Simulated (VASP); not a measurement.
# CuCl in VASP: one cell, several levels of theory

CuCl built on the database structure prototype, under -2.2 % biaxial strain in x and y, free along z is computed at one geometry. Runs: PBE, r2SCAN. The results are then set beside those of the unnamed code for the same cell.

The runs shown are made with VASP 6.6.1. PAW datasets, plane waves. Calculated at 0 K for a non-magnetic cell.

## Step 1: Starting point

The cell comes from an earlier relaxation with r2SCAN in another program, then strained, with the atoms relaxed again.

It is trigonal, R3m (No. 160); conventional cell a = 3.707 Å, c = 9.545 Å, 18.93 Å³ an atom. Near Cu stand 4 Cl at 2.28–2.32 Å; near Cl stand 4 Cu at 2.28–2.32 Å.

Structure file:

Space group R3m:H (No. 160). a = 3.707 Å, b = 3.707 Å, c = 9.545 Å, α = 90.00°, β = 90.00°, γ = 120.00°
```tsv
atom	site	symmetry	x	y	z
Cu	3a	3m	0.6667	0.3333	0.3305
Cl	3a	3m	0.0000	0.0000	0.2359
```

## Step 2: Single point with PBE

INCAR reads:

```
ENCUT = 520.000000
SIGMA = 0.020000
EDIFF = 1.00e-07
GGA = PE
PREC = Accurate
IBRION = -1
ISIF = 2
ISMEAR = -1
NBANDS = 16
NELM = 120
NSW = 0
LASPH = .TRUE.
LCHARG = .FALSE.
LWAVE = .FALSE.
LREAL = .FALSE.
```

KPOINTS reads:

```
KPOINTS created by Atomic Simulation Environment
0
Gamma
8 8 8
0 0 0
```

KPOINTS_OPT reads:

```
special points
6
Reciprocal
0.0000000000 0.0000000000 0.0000000000 1
0.4999999990 0.4999681967 -0.0000318023 1
0.6249920489 0.6249522960 0.2499602471 1
0.7499761490 0.3749284471 0.3749522981 1
0.4999840994 0.4999522971 0.4999681977 1
0.7499840988 0.4999363964 0.2499522976 1
```

POSCAR reads:

```
Cu Cl
 1.0000000000000000
     1.8533061339017758    1.0700067952989749    3.1817067249000002
    -1.8533061339017758    1.0700067952989749    3.1817067249000002
     0.0000000000000000   -2.1400135905979498    3.1817067249000002
 Cu  Cl
   1   1
Cartesian
  0.0000000000000000 -0.0000000000000001  9.5178500815393825
 -0.0000000000000000 -0.0000000000000000  2.2512830938657213
```

The run uses the recommended PBE PAW datasets (18 valence electrons a neutral cell).

Launch:

```
mpirun -np 1 vasp_std
```

Standard output, without the iteration lines:

```text
POSCAR found type information on POSCAR CuCl
 POSCAR found :  2 types and       2 ions
 LDA part: xc-table for (Slater+PW92), standard interpolation
 POSCAR, INCAR and KPOINTS ok, starting setup
 FFT: planning ... GRIDC
 FFT: planning ... GRID_SOFT
 FFT: planning ... GRID
 WAVECAR not read
 entering main loop
 Start KPOINTS_OPT (optional k-point list driver)
k-point batch [1-6\6]
```

OSZICAR:

```text
N       E                     dE             d eps       ncg     rms          rms(c)
DAV:   1     0.114632236761E+03    0.11463E+03   -0.85576E+03  2120   0.142E+03
DAV:   2     0.235287080176E+01   -0.11228E+03   -0.10222E+03  2272   0.264E+02
DAV:   3    -0.633774070353E+01   -0.86906E+01   -0.85548E+01  2792   0.767E+01
DAV:   4    -0.654045877118E+01   -0.20272E+00   -0.20258E+00  2368   0.114E+01
DAV:   5    -0.654857838968E+01   -0.81196E-02   -0.81183E-02  3136   0.253E+00    0.567E+00
DAV:   6    -0.641090060251E+01    0.13768E+00   -0.15757E+00  2400   0.345E+01    0.336E+00
DAV:   7    -0.632071926210E+01    0.90181E-01   -0.49839E-01  2232   0.192E+01    0.199E+00
DAV:   8    -0.631867261810E+01    0.20466E-02   -0.15195E-02  3296   0.122E+00    0.705E-01
DAV:   9    -0.631837000930E+01    0.30261E-03   -0.33850E-03  2736   0.159E+00    0.669E-02
DAV:  10    -0.631840562336E+01   -0.35614E-04   -0.47362E-04  3304   0.408E-01    0.375E-02
DAV:  11    -0.631845540443E+01   -0.49781E-04   -0.96551E-05  2976   0.136E-01    0.197E-02
DAV:  12    -0.631845310156E+01    0.23029E-05   -0.62781E-06  3120   0.333E-02    0.109E-02
DAV:  13    -0.631845311486E+01   -0.13306E-07   -0.24049E-06  3264   0.272E-02    0.314E-03
DAV:  14    -0.631845318887E+01   -0.74006E-07   -0.15726E-07  2184   0.648E-03
   1 F= -.63184532E+01 E0= -.63184532E+01  d E =-.401191E-09
       N       E                     dE             ncg
DAV:   1     0.243844047525E+04   -0.26540E+04      192
DAV:   2     0.175170280266E+04   -0.68674E+03      224
DAV:   3     0.170188843855E+04   -0.49814E+02      240
DAV:   4     0.170072696881E+04   -0.11615E+01      256
DAV:   5     0.170068773204E+04   -0.39237E-01      264
DAV:   6     0.170068643831E+04   -0.12937E-02      240
DAV:   7     0.170068639767E+04   -0.40639E-04      288
DAV:   8     0.170068639758E+04   -0.95375E-07      224
```

The lines after F= are the extra pass for the points of KPOINTS_OPT, at fixed density; their E is not a total energy.

OUTCAR, selected sections:

```text
k-points           NKPTS =     65   k-points in BZ     NKDIM =     65   number of bands    NBANDS=     16

   NELECT =      18.0000    total number of electrons

   dimension x,y,z NGX =    30 NGY =   30 NGZ =   30
   dimension x,y,z NGXF=    60 NGYF=   60 NGZF=   60

  energy-cutoff  :      520.00
  volume of cell :       37.86
      direct lattice vectors                 reciprocal lattice vectors
     1.853306134  1.070006795  3.181706725     0.269788132  0.155762251  0.104765575
    -1.853306134  1.070006795  3.181706725    -0.269788132  0.155762251  0.104765575
     0.000000000 -2.140013591  3.181706725     0.000000000 -0.311524501  0.104765575

 k-points in reciprocal lattice and weights: KPOINTS created by Atomic Simulation Env
   0.00000000  0.00000000  0.00000000       0.002
   0.12500000 -0.00000000  0.00000000       0.012
   0.25000000 -0.00000000  0.00000000       0.012
   0.37500000 -0.00000000  0.00000000       0.012
   0.50000000 -0.00000000  0.00000000       0.006
   0.12500000  0.12500000  0.00000000       0.012
   0.25000000  0.12500000  0.00000000       0.023
   0.37500000  0.12500000  0.00000000       0.023
[... 57 more k-points ...]

 E-fermi :   4.6574

 k-point     1 :       0.0000    0.0000    0.0000
  band No.  band energies     occupation
      1     -12.9226      2.00000
      2      -1.0020      2.00000
      3      -0.6526      2.00000
      4      -0.6526      2.00000
      5       2.7098      2.00000
      6       2.7098      2.00000
      7       4.2898      2.00000
      8       4.2898      2.00000
      9       4.3367      2.00000
     10       4.9711      0.00000
     11      10.6866      0.00000
     12      11.3690      0.00000
     13      11.3690      0.00000
     14      16.1489      0.00000
     15      16.1489      0.00000
     16      17.3136      0.00000

 k-point     2 :       0.1250   -0.0000    0.0000
  band No.  band energies     occupation
      1     -12.8516      2.00000
      2      -1.0840      2.00000
      3      -0.8809      2.00000
      4      -0.6623      2.00000
      5       2.6953      2.00000
      6       2.7067      2.00000
      7       3.9248      2.00000
      8       4.2368      2.00000
      9       4.2472      2.00000
     10       5.6307      0.00000
     11      10.8028      0.00000
     12      11.1066      0.00000
     13      11.5314      0.00000
     14      15.4841      0.00000
     15      15.6482      0.00000
     16      17.6621      0.00000

 k-point     3 :       0.2500   -0.0000    0.0000
  band No.  band energies     occupation
      1     -12.6727      2.00000
      2      -1.6954      2.00000
      3      -0.9175      2.00000
      4      -0.6899      2.00000
      5       2.6821      2.00000
      6       2.7270      2.00000
      7       3.4299      2.00000
      8       4.0252      2.00000
      9       4.0961      2.00000
     10       6.6316      0.00000
     11      10.5000      0.00000
     12      11.4863      0.00000
     13      11.6796      0.00000
     14      15.0824      0.00000
     15      15.5868      0.00000
     16      16.7393      0.00000

 k-point     4 :       0.3750   -0.0000    0.0000
  band No.  band energies     occupation
      1     -12.4821      2.00000
      2      -2.2823      2.00000
      3      -0.8973      2.00000
      4      -0.7228      2.00000
      5       2.7097      2.00000
      6       2.7958      2.00000
      7       3.0354      2.00000
      8       3.7722      2.00000
      9       3.9251      2.00000
     10       7.1506      0.00000
     11      10.9016      0.00000
     12      11.5094      0.00000
     13      11.5864      0.00000
     14      15.9159      0.00000
     15      16.3259      0.00000
     16      16.7519      0.00000

 k-point     5 :       0.5000   -0.0000    0.0000
  band No.  band energies     occupation
      1     -12.3993      2.00000
      2      -2.5120      2.00000
      3      -0.8886      2.00000
      4      -0.7379      2.00000
      5       2.7318      2.00000
      6       2.8446      2.00000
      7       2.8944      2.00000
      8       3.6495      2.00000
      9       3.8385      2.00000
     10       7.2304      0.00000
     11      11.2900      0.00000
     12      11.3869      0.00000
     13      11.5698      0.00000
     14      16.4505      0.00000
     15      16.8845      0.00000
     16      18.0045      0.00000

 k-point     6 :       0.1250    0.1250    0.0000
  band No.  band energies     occupation
      1     -12.8310      2.00000
      2      -1.1897      2.00000
      3      -0.8422      2.00000
      4      -0.6691      2.00000
      5       2.6496      2.00000
      6       2.7397      2.00000
      7       3.9759      2.00000
      8       4.0941      2.00000
      9       4.1289      2.00000
     10       5.8680      0.00000
     11      10.4137      0.00000
     12      11.4117      0.00000
     13      11.7637      0.00000
     14      14.5459      0.00000
     15      16.2881      0.00000
     16      18.5446      0.00000

 k-point     7 :       0.2500    0.1250    0.0000
  band No.  band energies     occupation
      1     -12.6904      2.00000
      2      -1.5847      2.00000
      3      -0.9242      2.00000
      4      -0.7134      2.00000
      5       2.6133      2.00000
      6       2.7633      2.00000
      7       3.5626      2.00000
      8       3.8837      2.00000
      9       4.0208      2.00000
     10       6.7666      0.00000
     11      10.1031      0.00000
     12      11.7516      0.00000
     13      11.8686      0.00000
     14      14.1397      0.00000
     15      16.1714      0.00000
     16      18.3515      0.00000

 k-point     8 :       0.3750    0.1250    0.0000
  band No.  band energies     occupation
      1     -12.5027      2.00000
      2      -2.0873      2.00000
      3      -0.9437      2.00000
      4      -0.8088      2.00000
      5       2.6466      2.00000
      6       2.7928      2.00000
      7       3.1045      2.00000
      8       3.6661      2.00000
      9       3.8663      2.00000
     10       7.5234      0.00000
     11      10.3370      0.00000
     12      11.3855      0.00000
     13      12.0202      0.00000
     14      15.0695      0.00000
     15      16.7426      0.00000
     16      17.6556      0.00000

[... the tables of k-points 9 to 65 left out ...]

  Total        0.7750166      0.7750166      0.5204115      0.0000000     -0.0000000      0.0000000
  in kB       32.8002008     32.8002008     22.0248214      0.0000000     -0.0000000      0.0000000
  external PRESSURE =      29.2084077 kB  Pullay stress =       0.0000000 kB

 POSITION                                       TOTAL-FORCE (eV/Angst)
 -----------------------------------------------------------------------------------
      0.00000      0.00000      9.51785         0.000000     -0.000000      0.000631
      0.00000      0.00000      2.25128         0.000000      0.000000     -0.000631
 -----------------------------------------------------------------------------------
    total drift:                               -0.000000      0.000000      0.000233

  FREE ENERGIE OF THE ION-ELECTRON SYSTEM (eV)
  ---------------------------------------------------
  free  energy   TOTEN  =        -6.3184531889 eV

  energy  without entropy=       -6.3184531885  energy(sigma->0) =       -6.31845319
```

Hardware: 1 MPI rank of Intel Xeon Platinum 8488C, shared host.

The levels at the points of KPOINTS_OPT are read from vasprun.xml.

Near the gap, in eV above the top of the last filled band v; c is the band after it:

```
point    v−1      v     c   c+1
    Γ  -0.05   0.00  0.63  6.35
    X  -1.22  -1.19  3.32  4.63
    U  -1.13  -0.97  4.44  5.09
    K  -1.13  -0.97  4.44  5.09
    L  -0.72  -0.72  3.28  6.76
    W  -1.22  -0.87  4.96  5.53
```

Gap with PBE: 0.63 eV, direct (Γ). The pressure is 2.92 GPa; the forces vanish within 0.01 eV/Å.

[end of part 1 of 2]

Wall-clock times with 2 atoms in the input: PBE single point, 44 s; r2SCAN single point, 2.8 min. They ran on one MPI rank of Intel Xeon Platinum 8488C. The times give a sense of scale, and aren't a controlled comparison. The machines were shared with other jobs.
